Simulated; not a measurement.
**Ta2O5: two-dimensional strain map**

These are results of DFT r2SCAN, scalar-relativistic, plane waves, PAW, not measurements. The runs took a 500 eV cutoff, a Γ-centred 6×6×4 mesh and Gaussian smearing (0.05 eV). Spin–orbit coupling is left out, which matters for the heavy elements here. No spin polarisation. Energies are free energies at this smearing, counted from the undisturbed cell; pressure is positive in compression.

The undisturbed cell (relaxed at this level; it needn't be the usual structure):

```xyz
7
Lattice="3.8378 0.0000 -0.0303 0.0000 3.8579 0.0000 -1.8688 0.0000 6.5322" Properties=species:S:1:pos:R:3 pbc="T T T"
Ta    0.9989    0.0000    5.1501
Ta    0.9701    0.0000    1.3517
O     0.9989    1.9290    5.1988
O     0.9701    1.9290    1.3030
O    -0.9161    0.0000    5.6788
O     2.8850    0.0000    0.8230
O     0.9845    0.0000    3.2509
```

The cell is strained by p along both x and y and by q along z, fractional coordinates fixed. Points are written (p, q).

Energy above the undisturbed cell in meV/atom (a dash: not computed):

| p \ q | -0.030 | -0.015 | 0.000 | 0.015 | 0.030 |
| --- | --- | --- | --- | --- | --- |
| -0.030 | 92.7 | 68.4 | 56.5 | 55.1 | 62.8 |
| -0.015 | 42.8 | 22.0 | 13.4 | 15.3 | 26.1 |
| 0.000 | 22.9 | 5.4 | 0.0 | 4.9 | 18.7 |
| 0.015 | 29.0 | 14.6 | 12.2 | 20.0 | 36.5 |
| 0.030 | 57.4 | 46.0 | 46.4 | 57.0 | 76.2 |

Pressure in GPa:

```
 p \ q  -0.030  -0.015  0.000  0.015  0.030
-0.030    26.7    21.8   17.5   13.7   10.4
-0.015    16.6    12.0    8.0    4.6    1.5
 0.000     7.9     3.7    0.0   -3.2   -6.0
 0.015     0.6    -3.4   -6.8   -9.8  -12.4
 0.030    -5.6    -9.3  -12.5  -15.3  -17.7
```

Gap on the k-mesh in eV:

```csv
p \ q,-0.030,-0.015,0.000,0.015,0.030
-0.030,2.93,2.94,2.95,2.95,2.94
-0.015,2.80,2.81,2.81,2.82,2.81
0.000,2.68,2.68,2.69,2.69,2.69
0.015,2.55,2.55,2.56,2.56,2.56
0.030,2.42,2.43,2.43,2.43,2.43
```

Cost: 25 of the runs behind this (r2SCAN single point; inputs of 7 atoms) needed 6 to 10 s of wall time each (median 7 s), on 2 threads of Intel Xeon 6975P-C (Granite Rapids). Launch command: `dft run input.yaml --threads 2 --pin off --max-ram 5120MiB --backend cpu --events-out ev --progress --plain --runs-dir out`. The hosts were shared, so the times are rough. The program was a development build.
